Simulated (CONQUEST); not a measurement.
Ir:

```xyz
4
Lattice="2.7514 0.0000 0.0000 0.0000 4.4623 0.0000 0.0000 0.0000 4.7655" Properties=species:S:1:pos:R:3 pbc="T T T"
Ir    0.0000    1.1156    3.1770
Ir    1.3757    1.1156    0.7943
Ir    0.0000    3.3467    1.5885
Ir    1.3757    3.3467    3.9713
```

This isn't the form of Ir at room conditions, which is fcc.

```yaml
Program: CONQUEST 1.3
Task: single point
Functional: PBE
Potentials_or_basis: PseudoDojo NC PBE, DZP, grid cutoff 120 Ha
k_mesh: 10 × 6 × 6
Occupations: fermi-dirac, width 0.05 eV
Spin: no spin polarisation
```

On this cell: pressure 4.1 GPa; largest force 0.020 eV/Å; band gap on the k mesh none (metal or under the smearing width).

The same run follows on a disturbed copy (atoms moved at random, drawn with an rms of 0.05 Å):

```xyz
4
Lattice="2.7514 0.0000 0.0000 0.0000 4.4623 0.0000 0.0000 0.0000 4.7655" Properties=species:S:1:pos:R:3 pbc="T T T"
Ir    1.3457    1.1474    0.8207
Ir    2.7214    1.1474    3.2035
Ir    0.0565    3.3311    1.5465
Ir    1.4322    3.3311    3.9293
```

Question: What changes?

Answer: The energy (extrapolated to zero smearing) moves by +25.6 meV/atom; pressure 5.1 GPa; largest force 1.012 eV/Å; band gap on the k mesh none (metal or under the smearing width).

Forces in eV/Å, atoms in the order of the input:
```
Ir   0.505 -0.806 -0.345
Ir   0.505 -0.806 -0.345
Ir  -0.507  0.806  0.343
Ir  -0.507  0.806  0.343
```

Stress tensor (GPa, compression positive):
```
 4.17 -1.15 -1.19
-1.15  6.98  0.91
-1.19  0.91  4.17
```

Caveats: the box holds several primitive cells, so bands are folded and the points are those of the box's own zone; the basis of atomic orbitals isn't converged, which shifts pressures, moduli and gaps.

Of two timed runs behind this (PBE single point), the shorter took 95 s of wall time and the longer 2 min, on one thread of Intel Xeon Platinum 8488C (Sapphire Rapids). Launch command: `Conquest`. The hosts were shared, so the times are rough.
